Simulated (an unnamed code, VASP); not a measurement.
Co, level by level in two programs

```xyz
2
Lattice="2.4720 0.0000 0.0000 -1.2360 2.1408 0.0000 0.0000 0.0000 4.0211" Properties=species:S:1:pos:R:3 pbc="T T T"
Co    1.2360    0.7136    3.0159
Co    0.0000    1.4272    1.0053
```

Single points on this cell with VASP 6.6.1 and the unnamed code. Each row is one pair of runs. Alike in all rows: spin: collinear, ferromagnetic start; k mesh: 12 × 12 × 7; VASP's potentials, cutoff: VASP PAW PBE potentials, release 64 (Co), 520 eV.

| level | smearing | unnamed code's potentials, cutoff | gap on the k mesh at the Fermi level (eV), VASP | gap on the k mesh at the Fermi level (eV), the unnamed code | pressure (GPa), VASP | pressure (GPa), the unnamed code | largest component of the traceless stress (GPa), VASP | largest component of the traceless stress (GPa), the unnamed code |
| --- | --- | --- | --- | --- | --- | --- | --- | --- |
| PBE | fermi-dirac, width 0.05 eV | PseudoDojo standard (PBE files), 1306 eV | none | none | 3.9 | 5.2 | 1.86 | 1.84 |
| PBE | fermi-dirac, width 0.05 eV | unnamed-code PAW, 420 eV | none | none | 3.9 | 4.7 | 1.86 | 1.85 |
| PBE | fermi-dirac, width 0.05 eV | unnamed-code PAW earlier set, 1000 eV | none | none | 3.9 | 4.6 | 1.86 | 1.85 |
| PBE | fermi-dirac, width 0.05 eV | JTH PAW, 1320 eV | none | none | 3.9 | 5.0 | 1.86 | 1.85 |
| PBE | fermi-dirac, width 0.05 eV | SPMS NC, 844 eV | none | none | 3.9 | 4.8 | 1.86 | 1.85 |
| PBE | fermi-dirac, width 0.05 eV | PseudoDojo stringent (PBE files), 1415 eV | none | none | 3.9 | 4.9 | 1.86 | 1.85 |
| PBEsol | gaussian, width 0.02 eV | unnamed-code PAW, 420 eV | none | none | -6.6 | -5.8 | 2.03 | 2.20 |
| PBE | gaussian, width 0.1 eV | unnamed-code PAW, 420 eV | none | none | 3.9 | 4.8 | 1.92 | 1.92 |

Pressure (GPa): the two programs differ by at most 1.34; largest component of the traceless stress (GPa): the two programs differ by at most 0.17.

A gap of «none» marks a metal or a gap that the smearing closes.

Caveats: the PAW data sets were made with another functional, which shifts forces and pressure a little (VASP); the PAW data sets come from PBE, with cores solved anew for the run's functional, which leaves a small shift of forces and pressure (unnamed code).

Wall times: PBEsol single point in the unnamed code, 6.5 s on 2 threads; PBE single point in the unnamed code (7 runs), 4.4 to 9.9 s each on 1 to 2 threads. They ran on various Arm Neoverse and Intel Xeon processors. The times give a sense of scale, and aren't a controlled comparison. The hosts were shared, so the times are rough. The unnamed code was a development build.
